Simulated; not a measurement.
# Run on GdPd3 (Pm-3m) — total moment held at 8.07 μB

Theory: DFT, PBE, all-electron PAW with datasets made for the crystal, scalar-relativistic.

Command: `dft run input.yaml --threads 2 --pin off --max-ram 6144MiB --backend cpu --events-out ev --progress --plain --runs-dir out`

```yaml
crystal:
  lattice:
    - [4.08, 0.0, 0.0]
    - [0.0, 4.08, 0.0]
    - [0.0, 0.0, 4.08]
  atoms:
    - { symbol: Gd, position: [0.0, 0.0, 0.0], spin: 8.07 }
    - { symbol: Pd, position: [0.0, 0.5, 0.5] }
    - { symbol: Pd, position: [0.5, 0.0, 0.5] }
    - { symbol: Pd, position: [0.5, 0.5, 0.0] }
magnetization:
  spin_polarized: true
  initial_magnetization: 8.07
  spin_locking: { lock_magnetization: hard }
kpoints:
  mp_grid: { grid: [8, 8, 8] }
scf:
  occupations: { method: fermi_dirac, width: 0.05 }
hamiltonian:
  xc: pbe
  pseudopotentials: { kind: all_electron, datasets: crystal }
output:
  forces: true
  stress: true
  eigenvalues: false
```

The program prints:

```
settings of this run that can trade accuracy for cost: output.eigenvalues: false. Do not mix this run's numbers with those of runs without the same settings; the input reference describes each key
hamiltonian.pseudopotentials.datasets: crystal makes datasets for this crystal and solves the spheres of its atoms anew in each pass: cutoff 280.0 eV, the density's 1120.0 eV; for an error of 0.50 meV an atom under PBE, 2.0 meV for the cell; an energy difference from a run of another recipe may be off by several times the error for the cell, under r2SCAN by more, where some 0.1 meV an atom stays a …
Engine: dft
Pseudopotentials: kind: all_electron
Pseudopotential: Gd, paw, valence charge 18, recommended cutoff 280 eV (normal), crystal/all_electron/pbe/scalar/gaussian/Gd, Koelling and Harmon's equation, gaussian nucleus
Pseudopotential: Pd, paw, valence charge 18, recommended cutoff 280 eV (normal), crystal/all_electron/pbe/scalar/gaussian/Pd, Koelling and Harmon's equation, gaussian nucleus
Functional definition: PBE
  parameter kappa = 0.804
  parameter beta = 0.06672455060314922
  exchange = pbe_x(kappa = kappa, mu = beta*pi^2/3)
  correlation = pbe_c(beta = beta)
a search for the magnetic state begins, with frozen cores and fixed partial waves. It gives no result and prints no iterations
the search for the magnetic state of this step took 12 SCF iterations with frozen cores. It stayed in its first state, in which the spheres begin
Crystal: 4 atoms, lattice volume = 67.917 Å³
Basis set: ecut = 280 eV, 739 PW (Γ), exchange–correlation on 48×48×48 points (8 copies of the dense FFT grid, shifted against one another)
Bands: 49, of which v1, the nominal top of the filled ones, is band 36 counted from 1 (35 counted from 0)
Symmetry: 48 space group operations
Space group: Pm-3m (ITA 221), of the structure as read, at distance tolerance 4.1e-5 Å
Magnetic group: BNS 221.92 (UNI 1594), of the structure as read, at distance tolerance 4.1e-5 Å
k-points: 35 of 512
Non-local potential: Gd, projectors of the file, l = 0: 2, l = 1: 2, l = 2: 1, l = 3: 2
Non-local potential: Pd, projectors of the file, l = 0: 3, l = 1: 2, l = 2: 2
PAW form: soft (Blöchl's): semilocal exchange-correlation on the pseudo side does not see the compensation charge
PAW one-centre angular grid: Gd, 590 points (default); XC on its mesh's 1837 points in the sphere
PAW one-centre angular grid: Pd, 590 points (default); XC on its mesh's 1877 points in the sphere
Initial density: read from a saved state, or passed on in memory by an earlier SCF of this step, an earlier step, the calling program or the single point that the run made first
Starting moments: Σ|m| = 8.07 μB on 1 of 4 sites; this step starts from the density that it was given
Initial wavefunctions: pseudopotential atomic-orbital guess
Functional: x = pbe(κ = 0.804, μ = 0.2195149727645171), c = pbe(β = 0.06672455060314922)
iter 1 solved again at ethr=1.50e-5 eV; its pass at ethr=1.00e-1 eV (dr2=1.08e-2 eV) is discarded
SCF iter   1: F=—  HF=-718616.132867 eV  |F-HF|=—  |Δ(HF+E_count)|=         —  Δρ=4.45e-3 (↑4.45e-3 ↓4.09e-3)  dr2=1.92e-2  dr2_m=8.23e-4  M=8.070 μB ∫|m|=8.070 μB  β_m=0.30  ethr=1.50e-5  ⟨swp⟩=4.8  Hψ=21476  notcnv=0
preconditioner: auto → Kerker (q_TF=auto, 2.755 Å⁻¹)  [metal: Δε(μ)=0.043 eV  Ē_g=9.255 eV  σ=0.050 eV  W_gap=0.21  n_scr=26 (ndim 8)  ℏωp=30.6 eV  f_vac=0.000  D(μ)=3.81/eV (n_scr^D=32)]
spin=Collinear: Kerker preconditioning applied to the charge; magnetization (m = ρ↑ − ρ↓) channel mixes plain (no charge-response kernel on spin).
SCF iter   2: F=—  HF=-718616.136734 eV  |F-HF|=—  |Δ(HF+E_count)|=   3.87e-3  Δρ=3.54e-3 (↑3.54e-3 ↓3.28e-3)  dr2=1.46e-2  dr2_m=3.78e-4  M=8.070 μB ∫|m|=8.070 μB  β_m=0.65  ethr=1.50e-5  ⟨swp⟩=2.0  Hψ=6022  notcnv=0  defer=1
SCF iter   3: F=—  HF=-718616.147892 eV  |F-HF|=—  |Δ(HF+E_count)|=   1.12e-2  Δρ=2.13e-3 (↑1.35e-3 ↓2.13e-3)  dr2=1.13e-2  dr2_m=1.02e-4  M=8.070 μB ∫|m|=8.070 μB  β_m=0.54  ethr=1.50e-5  ⟨swp⟩=3.0  Hψ=7271  notcnv=0  defer=1
SCF iter   4: F=—  HF=-718616.150519 eV  |F-HF|=—  |Δ(HF+E_count)|=   2.63e-3  Δρ=1.02e-3 (↑6.32e-4 ↓1.02e-3)  dr2=2.81e-3  dr2_m=2.71e-5  M=8.070 μB ∫|m|=8.070 μB  β_m=0.54  ethr=1.50e-5  ⟨swp⟩=2.1  Hψ=6027  notcnv=0  defer=1
SCF iter   5: F=—  HF=-718616.150760 eV  |F-HF|=—  |Δ(HF+E_count)|=   2.41e-4  Δρ=7.29e-4 (↑4.83e-4 ↓7.29e-4)  dr2=1.60e-3  dr2_m=1.14e-5  M=8.070 μB ∫|m|=8.070 μB  β_m=0.77  ethr=3.91e-6  ⟨swp⟩=2.0  Hψ=7138  notcnv=0  defer=1
iter 6 solved again at ethr=1.71e-8 eV; its pass at ethr=2.22e-6 eV (dr2=1.23e-5 eV) is discarded
SCF iter   6: F=—  HF=-718616.150618 eV  |F-HF|=—  |Δ(HF+E_count)|=   1.42e-4  Δρ=1.12e-4 (↑7.35e-5 ↓1.12e-4)  dr2=1.28e-5  dr2_m=8.34e-7  M=8.070 μB ∫|m|=8.070 μB  β_m=0.83  ethr=1.71e-8  ⟨swp⟩=3.2  Hψ=13965  notcnv=0
SCF iter   7: F=—  HF=-718616.150655 eV  |F-HF|=—  |Δ(HF+E_count)|=   3.76e-5  Δρ=4.62e-5 (↑4.62e-5 ↓4.37e-5)  dr2=5.27e-6  dr2_m=1.12e-7  M=8.070 μB ∫|m|=8.070 μB  β_m=0.69  ethr=1.71e-8  ⟨swp⟩=3.1  Hψ=7664  notcnv=0
SCF iter   8: F=—  HF=-718616.150648 eV  |F-HF|=—  |Δ(HF+E_count)|=   7.33e-6  Δρ=5.68e-5 (↑3.15e-5 ↓5.68e-5)  dr2=3.70e-6  dr2_m=1.52e-7  M=8.070 μB ∫|m|=8.070 μB  β_m=0.84  ethr=7.32e-9  ⟨swp⟩=3.0  Hψ=6892  notcnv=0
SCF iter   9: F=—  HF=-718616.150649 eV  |F-HF|=—  |Δ(HF+E_count)|=   8.51e-7  Δρ=3.07e-5 (↑2.17e-5 ↓3.07e-5)  dr2=2.41e-6  dr2_m=1.48e-8  M=8.070 μB ∫|m|=8.070 μB  β_m=0.92  ethr=5.14e-9  ⟨swp⟩=3.0  Hψ=6889  notcnv=0
SCF iter  10: F=—  HF=-718616.150649 eV  |F-HF|=—  |Δ(HF+E_count)|=   2.20e-7  Δρ=2.54e-5 (↑1.72e-5 ↓2.54e-5)  dr2=1.61e-6  dr2_m=1.12e-8  M=8.070 μB ∫|m|=8.070 μB  β_m=0.96  ethr=3.35e-9  ⟨swp⟩=2.0  Hψ=6015  notcnv=0
SCF iter  11: F=-718616.150649 eV  HF=-718616.150649 eV  |F-HF|=8.85e-9  |Δ(HF+E_count)|=   2.30e-7  Δρ=2.29e-6 (↑1.51e-6 ↓2.29e-6)  dr2=1.52e-8  dr2_m=1.19e-10  M=8.070 μB ∫|m|=8.070 μB  ethr=2.24e-9  ⟨swp⟩=2.3  Hψ=6038  notcnv=0
SCF 1 converged in 11 iterations: F = -718616.150666 eV  dr2 = 1.52e-8
  Residual-converged pass: ⟨swp⟩=3.4  Hψ=7295  notcnv=0  max |occ|·‖R‖ = 6.6e-6 eV (tolerance 6.7e-6 eV)  dr2=1.34e-8  dr2_m=1.04e-10  dr2_onsite=8.69e-9  max |Δocc| = 2.3e-10
  greatest PAW one-centre occupation: 1.000 electrons in one spin orbital (limit 2), on the Pd atom at site 2 (counted from 0), in its partial waves of l = 0
SCF converged after 11 iterations
Stability checked in part: among states of this total moment the steps that led to this state did not find it unstable. No probe was made; neither looks for a lower state of another moment (fixed_total_moment; see scf.lower_state_search)
Magnetization: 8.0700 μB (40.0350 up, 31.9650 down)
Absolute magnetization: 8.0700 μB (∫|ρ↑−ρ↓|)
Spin contamination: -0.0583 ħ² per cell (⟨S²⟩ above its minimum at these occupations)
Per-site moments (μB) at R_I (Å): [(7.04103685872025, 1.1900607127369596), (0.19843680676055678, 1.1900607127369596), (0.1984368067605565, 1.1900607127369596), (0.1984368067605572, 1.1900607127369596)]
Free energy (F): -718616.150666 eV
Harris-Foulkes:  -718616.150666 eV  (|F-HF|=8.85e-9)
Internal energy: -718616.119594 eV  (E = F + TS)
E sigma→0 (E₀):  -718616.135130 eV
Entropy (-TS):   -0.031072 eV (-7.768 meV/atom)
Past the cutoff: the bands carry plane waves up to 1.75 times it, of which those up to 1.5 times it add -0.000420 eV an atom, each by itself; the spheres take 0.000294 eV an atom off the energy for waves past 1.75 times it
By the cutoff:   a pressure is off by up to 0.007 GPa (1.2 times the spheres' own share and the shells' term, over an atom's volume, and 0.004 GPa: a bound that held against runs at twice the plane waves)
Past the cutoffs: a stress includes 0.0007 GPa for waves and charges beyond them, in addition to the slope of what the spheres take
In the spheres:  the bands' charges fall short by 1.2e-6 e at most (sound up to 1e-3)
Fermi energy:    21.726343 (↑ 22.847955, ↓ 20.604730) eV
--- Per-component energies (eV) ---
  E_band       = -210.080848
  E_kinetic    = 819.471415
  E_local      = -5336.107350  (includes V_loc(G=0)·N_el)
  E_nonlocal   = 247.964835
  E_hartree    = 2893.020965
  E_xc         = -300.505933
  E_vxc        = -391.215300  (∫ρ·V_xc dr)
  E_paw        = -725422.315747  (= ΣΔE_a)
  E_vpaw       = -20304.170982  (= ΣTr[D̂ρ^β])
  E_ewald      = -10485.591104
  E_smearing   = -0.031072  (= −TS)
  E_closure    = 18967.943325  (closes the sum)
  Σ components = -718616.150666   (vs F -718616.150666, Δ=0.00e0)
  The terms above E_closure are by the made datasets' own strengths, without shells solved beside the bands.
--- Forces (eV/Å), atoms counted from 1 ---
  atom   1  Gd    -0.00000000     0.00000000     0.00000000
  atom   2  Pd    -0.00000000    -0.00000000    -0.00000000
  atom   3  Pd    -0.00000000     0.00000000    -0.00000000
  atom   4  Pd    -0.00000000    -0.00000000     0.00000000
  max |Σ_I F_I| component: 4.76e-29 eV/Å
--- Stress (GPa, compression-positive) ---
        8.088441      -0.000000      -0.000000
       -0.000000       8.088441       0.000000
       -0.000000       0.000000       8.088441
  P = ⅓ Tr σ = 8.0884 GPa (80.884 kbar)
settings of this run that can trade accuracy for cost: output.eigenvalues: false. Do not mix this run's numbers with those of runs without the same settings; the input reference describes each key
```

Site moments (μB): Gd1 7.04, Pd2 0.20, Pd3 0.20, Pd4 0.20. Cell moment 8.07 μB.

The magnetic group in the log treats spin as a scalar label, without spin–orbit coupling.

Without U a semilocal functional puts the f levels too near the Fermi level, which can change moments and the order of magnetic states; site and cell moments are spin moments. Spin–orbit coupling is left out although heavy atoms are present. With open f shells a run can end in a state that isn't the lowest. The magnetic state is the one that this cell and start allow. It needn't be the compound's measured order, which may need a larger cell or be absent.

It took 34 s on 2 threads of Arm Neoverse V1 (shared host), peak memory 1.1 GiB.
